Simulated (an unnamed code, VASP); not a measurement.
**One calculation of SnS, two programs**

Contents of INCAR:

```
SYSTEM = SnS
PREC = Accurate
ENCUT = 520
EDIFF = 1E-6
ISMEAR = 0
SIGMA = 0.05
LREAL = .FALSE.
LASPH = .TRUE.
NELM = 100
ALGO = Normal
ISIF = 2
LWAVE = .FALSE.
LCHARG = .FALSE.
GGA = PS
NBANDS = 17
```

File KPOINTS:

```
Automatic mesh
0
G
  10 10 10
  0 0 0
```

The input POSCAR:

```
SnS
1.0
    0.0000000000      3.3482072125      3.3482072125
    3.3482072125      0.0000000000      3.3482072125
    3.3482072125      3.3482072125      0.0000000000
Sn S
1 1
Direct
    0.0000000000      0.0000000000      0.0000000000
    0.7500000000      0.7500000000      0.7500000000
```

Input for the unnamed code:

```yaml
crystal:
  lattice:
    - [0.0, 3.3482072125, 3.3482072125]
    - [3.3482072125, 0.0, 3.3482072125]
    - [3.3482072125, 3.3482072125, 0.0]
  atoms:
    - { symbol: Sn, position: [0.0, 0.0, 0.0] }
    - { symbol: S, position: [0.75, 0.75, 0.75] }
basis:
  ecutwfc: 420
kpoints:
  mp_grid: { grid: [10, 10, 10] }
hamiltonian:
  xc: pbesol
scf:
  occupations: { method: gaussian, width: 0.05 }
output:
  forces: true
  stress: true
  eigenvalues: true
```

Alike in both runs: task single point; functional PBEsol; k mesh 10 × 10 × 10; occupations gaussian, width 0.05 eV; no spin polarisation.

|  | VASP | unnamed code |
| --- | --- | --- |
| version | VASP 6.6.1 | unnamed code |
| potentials or method | VASP PAW PBE potentials, release 64 (Sn_d, S) | scalar-relativistic, plane waves, PAW |
| plane-wave cutoff (eV) | 520 | 420 |
| valence electrons in the cell | 20 | 20 |

|  | VASP | unnamed code | unnamed code less VASP |
| --- | --- | --- | --- |
| gap on the k mesh at the Fermi level (eV) | 0.38 | 0.38 | 0.000 |
| least direct gap on the mesh (eV) | 0.82 | 0.82 | 0.000 |
| pressure (GPa) | -3.8 | -3.8 | +0.03 |

Caveats: the PAW data sets were made with another functional, which shifts forces and pressure a little (VASP); spin-orbit coupling is left out, which moves the levels of the heavy elements. A k mesh can miss the band edges.

Time and hardware:

- unnamed code: 10 s of wall time on 1 thread (processor not recorded), started by `dft run input.yaml --threads 1 --pin off --max-ram 1331MiB --backend cpu --events-out ev --progress --plain --runs-dir out`.

Each run was timed once on a shared host, so it is rough. A time includes anything else that the run computed. The unnamed code was a development build.
